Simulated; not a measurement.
# NaCrO2 (R-3m): settings compared, part 2 of 2

Earlier steps stand in the parts before.

### 3 Single point, PBE, collinear spin, ferromagnetic start

input.yaml

```yaml
crystal:
  lattice:
    - [1.4954021916, 0.8633708579, 5.2541103959]
    - [-1.4954021916, 0.8633708579, 5.2541103959]
    - [0.0, -1.7267417157, 5.2541103959]
  atoms:
    - { symbol: Cr, position: [0.0, 0.0, 0.0], spin: 3.0 }
    - { symbol: Na, position: [0.5, 0.5, 0.5] }
    - { symbol: O, position: [0.73280372, 0.73280372, 0.73280372] }
    - { symbol: O, position: [0.26719628, 0.26719628, 0.26719628] }
hamiltonian:
  xc: pbe
  pseudopotentials: { kind: paw }
magnetization:
  spin_polarized: true
kpoints:
  mp_grid: { grid: [10, 10, 10] }
scf:
  occupations: { method: gaussian, width: 0.012 }
output:
  forces: true
  stress: true
  eigenvalues: true
```

Potentials or basis: built-in PAW.

Launch:

```console
dft run input.yaml --threads 2 --pin off --max-ram 5632MiB --backend cpu --events-out ev --progress --plain --runs-dir out
```

Output:

```text
Warning: RAYON_NUM_THREADS=2 ignored (pool sized by the plan → 2); use --threads N
basis.fft_grid_basis auto: the FFT boxes are laid along the combinations [[1, 0, -1], [0, 1, -1], [0, 0, 1]] of the cell's own vectors, 2.991, 2.991 and 5.531 Å long. The dense box has 20×20×40 points. Along the cell's own vectors, as sized, it would have 40×40×40, 4.00 times as many. Of the 12 symmetry operations that the crystal satisfies within crystal.symmetry.tolerance (time reversal apart; of a slab, those that keep its plane) the dense box along the cell's own vectors carries 12, and the one as laid loses 8 of those. basis.fft_grid_basis: typed keeps the cell's own vectors: state it where this run's energies or levels are differenced outside the engine with another run's, or held beside a run that keeps those vectors.
Engine: dft, aarch64-unknown-linux-gnu
Pseudopotentials: kind: paw
Pseudopotential: Cr, paw, valence charge 14, recommended cutoff 420 eV (normal), Cr.paw
Pseudopotential: Na, paw, valence charge 9, recommended cutoff 420 eV (normal), Na.paw
[... 70 lines left out ...]
        4.454417       0.000000       0.000000
        0.000000       4.454417      -0.000000
        0.000000      -0.000000       3.944021
  P = ⅓ Tr σ = 4.2843 GPa (42.843 kbar)
--- Band table (eV; the first three rows and the last of 232) ---
  k-point 0 ↑: bands = ["-62.2098", "-40.7325", "-33.5726", "-33.4872", "-33.4872", "-12.7249", "-12.5707", "-12.5707", "-8.9273", "-7.3907", "3.8967", "5.4406", "5.4406", "7.9579", "8.2498", "8.2498", "9.4851", "9.4851", "10.4542", "13.3573", "13.3573", "13.8718", "17.7451"]
  k-point 1 ↑: bands = ["-62.2081", "-40.7301", "-33.5696", "-33.5035", "-33.4908", "-12.7146", "-12.5996", "-12.5758", "-8.8188", "-7.4131", "4.0573", "5.2911", "5.5109", "7.5899", "7.9564", "8.0583", "9.6440", "9.7402", "10.4905", "13.0925", "13.3213", "14.3475", "18.1991"]
  k-point 2 ↑: bands = ["-62.2034", "-40.7238", "-33.5621", "-33.5458", "-33.5003", "-12.6888", "-12.6712", "-12.5892", "-8.5323", "-7.4669", "4.4642", "5.0393", "5.6844", "6.4076", "7.4831", "8.1041", "9.7358", "10.0943", "10.5627", "12.6670", "13.2650", "15.4696", "19.0305"]
  k-point 115 ↓: bands = ["-59.2375", "-40.7333", "-30.6086", "-30.5960", "-30.5960", "-12.7519", "-12.5713", "-12.5713", "-8.5800", "-7.5732", "5.2193", "6.0090", "6.0090", "6.7516", "8.2140", "8.2140", "12.6051", "12.6051", "13.3309", "14.7163", "14.7163", "15.9461", "17.2848"]
```

It took 11 s on 2 threads of Arm Neoverse V1, shared host; peak memory 0.44 GiB.

What came out:

* Free energy: -6001.6442 eV
* Pressure: 4.3 GPa
* Largest force: 0.040 eV/Å
* Band gap on the k mesh: 1.33 eV, indirect (least direct gap 1.55 eV)
* Net moment: 3.00 μB per cell
* Absolute moment: 3.04 μB per cell
* Site moments: Cr +2.43; Na +0.00; O +0.03 μB

Forces on the atoms (eV/Å):
```
Cr   0.000  0.000  0.000
Na   0.000  0.000  0.000
O    0.000  0.000 -0.040
O    0.000  0.000  0.040
```

Stress tensor (GPa, compression positive):
```
4.45 0.00 0.00
0.00 4.45 0.00
0.00 0.00 3.94
```

Caveat: the pressure holds a Pulay correction of +0.6 GPa for the finite cutoff; a cell with one magnetic atom can't hold antiferromagnetic order, which such compounds often take. A k mesh can miss the band edges.

### 4 Single point, PBE, collinear spin, ferromagnetic start

input.yaml, as its differences from that of step 3:

```diff
@@ -18,3 +18,3 @@
 scf:
-  occupations: { method: gaussian, width: 0.012 }
+  occupations: { method: gaussian, width: 0.011 }
 output:
```

Launch:

```console
dft run input.yaml --threads 2 --pin off --max-ram 5632MiB --backend cpu --events-out ev --progress --plain --runs-dir out
```

Wall time 11 s (2 threads of Arm Neoverse V1, shared host); peak memory 0.44 GiB.

The run converged. Its results:

| Property | Result |
| --- | --- |
| Free energy | -6001.6442 eV |
| Pressure | 4.3 GPa |
| Largest force | 0.040 eV/Å |
| Band gap on the k mesh | 1.33 eV, indirect (least direct gap 1.55 eV) |
| Net moment | 3.00 μB per cell |
| Absolute moment | 3.04 μB per cell |
| Site moments | Cr +2.43; Na +0.00; O +0.03 μB |

Forces in eV/Å, atoms in the order of the input:
```
Cr   0.000  0.000  0.000
Na   0.000  0.000  0.000
O    0.000  0.000 -0.040
O    0.000  0.000  0.040
```

Stress tensor (GPa, compression positive):
```
4.45 0.00 0.00
0.00 4.45 0.00
0.00 0.00 3.94
```

Levels at points of the mesh, in eV from the valence-band top:
Spin up:
```
              k point  band 17  band 18  band 19  band 20  band 21  band 22
   (0.00, 0.00, 0.00)    -1.19    -1.19    -0.22     2.68     2.68     3.19
  (0.00, 0.00, -0.50)    -1.14    -0.46    -0.21     2.32     2.69     8.23
 (0.00, -0.50, -0.50)    -1.31    -0.46    -0.22     2.47     2.70     6.63
(-0.50, -0.50, -0.50)    -1.18    -1.18    -0.13     2.73     2.73     5.07
```
Spin down:
```tsv
k point	band 14	band 15	band 16	band 17	band 18	band 19
(0.00, 0.00, 0.00)	-2.65	-2.40	-2.40	1.92	1.92	2.70
(0.00, 0.00, -0.50)	-4.23	-3.56	-3.46	1.57	2.89	2.92
(0.00, -0.50, -0.50)	-3.92	-3.46	-3.27	1.33	2.89	2.95
(-0.50, -0.50, -0.50)	-3.93	-2.46	-2.46	1.93	1.93	2.65
```

Caveat: the pressure holds a Pulay correction of +0.6 GPa for the finite cutoff; a cell with one magnetic atom can't hold antiferromagnetic order, which such compounds often take.

### 5 Summary

```tsv
task	level	cell	smearing	gap on the mesh (eV)	pressure (GPa)	moment (μB)	largest force (eV/Å)
relaxation of cell and atoms	BLYP	relaxed	fermi-dirac 0.05 eV	1.41	0.0	3.00	-
single point	PBE	as given	gaussian 0.012 eV	1.33	4.3	3.00	0.04
single point	PBE	as given	gaussian 0.011 eV	1.33	4.3	3.00	0.04
```

Alike in all rows: potentials or basis built-in PAW; spin collinear, ferromagnetic start; k mesh 10 × 10 × 10; cutoff (eV) 420.

Caveats: a cell with one magnetic atom can't hold antiferromagnetic order, which such compounds often take; the plane-wave basis is chosen anew once the cell has moved, so the energies of steps on either side of that aren't comparable (some runs); the PAW data sets come from PBE, with cores solved anew for the run's functional, which leaves a small shift of forces and pressure (some runs).

Total energies depend on the potentials used, so only differences within one code and one set of settings carry meaning.
